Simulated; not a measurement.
ZnAu across functionals

```
CELL_PARAMETERS angstrom
3.14700 0.00000 0.00000
0.00000 3.14700 0.00000
0.00000 0.00000 3.14700
ATOMIC_POSITIONS crystal
Zn 0.50000 0.50000 0.50000
Au 0.00000 0.00000 0.00000
```

Atoms are numbered in the order listed.

Conventional cell: a = 3.147 Å, b = 3.147 Å, c = 3.147 Å, α = 90.00°, β = 90.00°, γ = 90.00°. Zn (atom 1) has 8 Au at 2.73 Å as nearest neighbours. Around Au (atom 2) lie 8 Zn at 2.73 Å.

The cell is COD entry 1510322, as deposited and not checked against the literature; nothing was relaxed.

No spin–orbit coupling, which matters for the heavy atoms here.

One fixed cell is solved with several functionals by full-potential LAPW, scalar-relativistically. A positive pressure means that the functional wants a larger cell.

Settings: a Γ-centred 12×12×12 k mesh, Fermi–Dirac smearing of 0.05 eV, basis error target 0.5 meV/atom, no spin polarisation.

```csv
setting,P (GPa),"lowest level at Γ above −25 eV, from the valence-band top or, without a gap, the Fermi level (eV)"
PBE,4.87,-10.69
LDA,?,-10.71
PBEsol,-2.40,-10.71
r²SCAN,?,-11.09
```

Problem. What belongs in the row "LDA", column "P (GPa)"?

Solution. -6.84.

Problem. Give the missing entry: row "r²SCAN", column "P (GPa)".

Solution. 0.22.

Time and hardware: 4 timed runs behind this (inputs of 2 atoms) took 19 to 55 s of wall time each, on one thread (processor not recorded). The program was a development build.
